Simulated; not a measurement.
The cell is COD entry 1522602, as deposited and not checked against the literature; nothing was relaxed.

Below is the log of a run of the program.

```
hamiltonian.pseudopotentials.datasets: crystal makes datasets for this crystal and solves the spheres of its atoms anew in each pass: cutoff 280.0 eV, the density's 1120.0 eV; for an error of 0.50 meV an atom under PBE, 1.0 meV for the cell; an energy difference from a run of another recipe may be off by several times the error for the cell, under r2SCAN by more, where some 0.1 meV an atom stays at smaller errors; Zn in spheres of 1.312 Å, 12 of its electrons in bands, 8 on its site; Pt in spheres of 1.365 Å, 10 of its electrons in bands, 8 on its site; only band paths and densities of states list, in semicore columns, the levels of the semicore shells that are solved separately: 3s of Zn, 3p of Zn, 5s of Pt, 5p of Pt
Pt: output.efg is read without spin–orbit coupling, which moves field gradients at and beside such atoms by some per cent and up to a factor of two; PAW files take it under magnetization.noncollinear and magnetization.spin_orbit
Engine: dft
Pseudopotentials: kind: all_electron
Pseudopotential: Zn, paw, valence charge 20, recommended cutoff 280 eV (normal), Koelling and Harmon's equation, gaussian nucleus
Pseudopotential: Pt, paw, valence charge 18, recommended cutoff 280 eV (normal), Koelling and Harmon's equation, gaussian nucleus
Functional definition: PBE
  parameter kappa = 0.804
  parameter beta = 0.06672455060314922
  exchange = pbe_x(kappa = kappa, mu = beta*pi^2/3)
  correlation = pbe_c(beta = beta)
Crystal: 2 atoms, lattice volume = 28.791 Å³
Basis set: ecut = 280 eV, 293 PW (Γ), exchange–correlation on 32×32×40 points (8 copies of the dense FFT grid, shifted against one another)
Bands: 15, of which v1, the nominal top of the filled ones, is band 11 counted from 1 (10 counted from 0)
Symmetry: 16 space group operations
Space group: P4/mmm (ITA 123), of the structure as read, at distance tolerance 3.1e-5 Å
k-points: 252 of 2352
Non-local potential: Zn, projectors of the file, l = 0: 1, l = 1: 1, l = 2: 2
Non-local potential: Pt, projectors of the file, l = 0: 1, l = 1: 1, l = 2: 2
PAW form: soft (Blöchl's): semilocal exchange-correlation on the pseudo side does not see the compensation charge
PAW one-centre angular grid: Zn, 590 points (default); XC on its mesh's 1909 points in the sphere
PAW one-centre angular grid: Pt, 590 points (default); XC on its mesh's 1813 points in the sphere
Initial density: superposition of atomic densities (neutral atoms: chi_scale 0, normalization atom)
Initial wavefunctions: pseudopotential atomic-orbital guess
Functional: x = pbe(κ = 0.804, μ = 0.2195149727645171), c = pbe(β = 0.06672455060314922)
iter 1 solved again at ethr=6.91e-3 eV; its pass at ethr=1.00e-1 eV (dr2=1.52e0 eV) is discarded
SCF iter   1: F=—  HF=-549831.796014 eV  |F-HF|=—  |Δ(HF+E_count)|=         —  Δρ=7.41e-2  dr2=1.54e0  ethr=6.91e-3  ⟨swp⟩=2.2  Hψ=20289  notcnv=0
preconditioner: auto → none  [metal: Δε(μ)=0.011 eV  Ē_g=11.128 eV  σ=0.030 eV  W_gap=0.09  n_scr=6 (ndim 8)  ℏωp=32.5 eV  f_vac=0.000  D(μ)=0.40/eV (n_scr^D=0)  sad-step TF]
SCF iter   2: F=—  HF=-549831.580203 eV  |F-HF|=—  |Δ(HF+E_count)|=   2.16e-1  Δρ=4.12e-2  dr2=4.83e-1  ethr=6.91e-3  ⟨swp⟩=2.0  Hψ=7570  notcnv=0
SCF iter   3: F=—  HF=-549831.581908 eV  |F-HF|=—  |Δ(HF+E_count)|=   1.71e-3  Δρ=3.21e-2  dr2=4.24e-1  ethr=2.19e-3  ⟨swp⟩=3.0  Hψ=9888  notcnv=0  defer=1
iter 4 solved again at ethr=2.43e-5 eV; its pass at ethr=1.93e-3 eV (dr2=5.34e-3 eV) is discarded
SCF iter   4: F=—  HF=-549831.449206 eV  |F-HF|=—  |Δ(HF+E_count)|=   1.33e-1  Δρ=4.76e-3  dr2=5.24e-3  ethr=2.43e-5  ⟨swp⟩=2.2  Hψ=17760  notcnv=0  defer=5
SCF iter   5: F=—  HF=-549831.460094 eV  |F-HF|=—  |Δ(HF+E_count)|=   1.09e-2  Δρ=2.66e-3  dr2=2.00e-3  ethr=2.38e-5  ⟨swp⟩=3.1  Hψ=8772  notcnv=0  defer=1
SCF iter   6: F=—  HF=-549831.461970 eV  |F-HF|=—  |Δ(HF+E_count)|=   1.88e-3  Δρ=1.70e-3  dr2=1.12e-3  ethr=9.10e-6  ⟨swp⟩=3.0  Hψ=9445  notcnv=0  defer=1
SCF iter   7: F=—  HF=-549831.461786 eV  |F-HF|=—  |Δ(HF+E_count)|=   1.84e-4  Δρ=1.05e-3  dr2=3.99e-4  ethr=5.07e-6  ⟨swp⟩=3.0  Hψ=10128  notcnv=0
SCF iter   8: F=—  HF=-549831.461724 eV  |F-HF|=—  |Δ(HF+E_count)|=   6.20e-5  Δρ=3.94e-4  dr2=5.99e-5  ethr=1.81e-6  ⟨swp⟩=2.0  Hψ=6576  notcnv=0
SCF iter   9: F=—  HF=-549831.461717 eV  |F-HF|=—  |Δ(HF+E_count)|=   6.33e-6  Δρ=7.21e-5  dr2=1.84e-6  ethr=2.72e-7  ⟨swp⟩=2.4  Hψ=6732  notcnv=0
SCF iter  10: F=-549831.461717 eV  HF=-549831.461717 eV  |F-HF|=2.68e-9  |Δ(HF+E_count)|=   2.60e-7  Δρ=5.23e-6  dr2=6.22e-9  ethr=8.38e-9  ⟨swp⟩=3.0  Hψ=7725  notcnv=0
SCF 1 converged in 10 iterations: F = -549831.461718 eV  dr2 = 6.22e-9
  Residual-converged pass: ⟨swp⟩=3.6  Hψ=9491  notcnv=0  max |occ|·‖R‖ = 5.2e-6 eV (tolerance 5.3e-6 eV)  dr2=6.46e-9  dr2_onsite=7.02e-9  max |Δocc| = 4.9e-9
  greatest PAW one-centre occupation: 0.982 electrons in one spin orbital (limit 2), on the Zn atom at site 0 (counted from 0), in its partial waves of l = 2
NSCF: frozen V_eff on 65 k-points
SCF converged after 10 iterations
Free energy (F): -549831.461718 eV
Harris-Foulkes:  -549831.461718 eV  (|F-HF|=2.68e-9)
Internal energy: -549831.460507 eV  (E = F + TS)
E sigma→0 (E₀):  -549831.461113 eV
Entropy (-TS):   -0.001211 eV (-0.606 meV/atom)
Past the cutoff: the bands carry plane waves up to 1.75 times it, of which those up to 1.5 times it add -0.000286 eV an atom, each by itself; the spheres take 0.000262 eV an atom off the energy for waves past 1.75 times it
By the cutoff:   a pressure is off by up to 0.009 GPa (1.2 times the spheres' own share and the shells' term, over an atom's volume, and 0.004 GPa: a bound that held against runs at twice the plane waves)
Past the cutoffs: a stress includes 0.0042 GPa for waves and charges beyond them, in addition to the slope of what the spheres take
In the spheres:  the bands' charges fall short by 6.2e-6 e at most (sound up to 1e-3), those of shells solved beside the bands by 5.1e-7 e (sound up to 5e-4)
Fermi energy:    22.298107 eV
--- Per-component energies (eV) ---
  The terms above E_closure are by the made datasets' own strengths, without shells solved beside the bands.
--- Forces (eV/Å), atoms counted from 1 ---
  atom   1  Zn    -0.00000000    -0.00000000    -0.00000000
  atom   2  Pt    -0.00000000     0.00000000     0.00000000
  max |Σ_I F_I| component: 3.95e-29 eV/Å
--- Stress (GPa, compression-positive) ---
        2.548174      -0.000000      -0.000000
       -0.000000       2.548174      -0.000000
       -0.000000      -0.000000       2.412967
  P = ⅓ Tr σ = 2.5031 GPa (25.031 kbar)
  It holds what live shells' own plane waves past their cutoff add
--- PAW observables at the nuclei: V_zz in 10²¹ V/m², potentials from the cell's mean, atoms counted from 1 ---
  atom   1  Zn V_zz =    -2.252567   η = 0.0000   by run symmetry: allowed
            electrostatic potential = -3955.479134 V   contact ρ = 166678.277776 e/Å³
  atom   2  Pt V_zz =   +16.859822   η = 0.0000   by run symmetry: allowed
            electrostatic potential = -16122.906624 V   contact ρ = 12077540.912841 e/Å³
--- Band table (eV; the first three rows and the last of 252) ---
  k-point 0: bands = ["11.9510", "14.6111", "14.6621", "15.4078", "15.4078", "15.6351", "17.7444", "18.3462", "20.8068", "20.8068", "21.3693", "24.7695", "30.6905"]
  k-point 1: bands = ["12.0531", "14.6359", "14.6801", "15.4144", "15.4144", "15.6381", "17.7241", "18.3117", "20.7398", "20.7398", "21.3646", "24.2366", "30.8894"]
  k-point 2: bands = ["12.3550", "14.7039", "14.7305", "15.4331", "15.4331", "15.6464", "17.6673", "18.1911", "20.5629", "20.5629", "21.3518", "23.0997", "31.4606"]
  k-point 251: bands = ["14.9471", "15.1385", "15.1385", "15.7118", "15.9115", "16.6740", "17.2421", "17.2421", "21.0298", "22.5108", "25.0564", "27.4507", "27.4507"]
```

The cell and starting positions:

```
CELL_PARAMETERS angstrom
2.86400 0.00000 0.00000
0.00000 2.86400 0.00000
0.00000 0.00000 3.51000
ATOMIC_POSITIONS crystal
Zn 0.50000 0.50000 0.50000
Pt 0.00000 0.00000 0.00000
```

Parts of the input that the log doesn't repeat:

```yaml
  band_path:
    path:
      - [0.0, 0.0, 0.0]
      - [0.0, 0.5, 0.0]
      - [0.5, 0.5, 0.0]
      - [0.0, 0.0, 0.0]
      - [0.0, 0.0, 0.5]
      - [0.0, 0.5, 0.5]
      - [0.5, 0.5, 0.5]
      - [0.0, 0.0, 0.5]
      - [0.0, 0.5, 0.0]
    npoints: 8
output:
  forces: true
  stress: true
  eigenvalues: true
  efg: { contact_densities: true }
```

(1) Write the input that produced this log.

Answers

(1) 
```yaml
crystal:
  lattice:
    - [2.864, 0.0, 0.0]
    - [0.0, 2.864, 0.0]
    - [0.0, 0.0, 3.51]
  atoms:
    - { symbol: Zn, position: [0.5, 0.5, 0.5] }
    - { symbol: Pt, position: [0.0, 0.0, 0.0] }
kpoints:
  mp_grid: { grid: [14, 14, 12] }
  band_path:
    path:
      - [0.0, 0.0, 0.0]
      - [0.0, 0.5, 0.0]
      - [0.5, 0.5, 0.0]
      - [0.0, 0.0, 0.0]
      - [0.0, 0.0, 0.5]
      - [0.0, 0.5, 0.5]
      - [0.5, 0.5, 0.5]
      - [0.0, 0.0, 0.5]
      - [0.0, 0.5, 0.0]
    npoints: 8
scf:
  occupations: { method: fermi_dirac, width: 0.03 }
hamiltonian:
  xc: pbe
  pseudopotentials: { kind: all_electron, datasets: crystal }
output:
  forces: true
  stress: true
  eigenvalues: true
  efg: { contact_densities: true }
```
This is the input that was run; digits and keys that the log doesn't show could differ in an equivalent one.

Run time: the run behind this (2 atoms in its input) took 29 s of wall time on one thread (processor not recorded). The program was a development build.
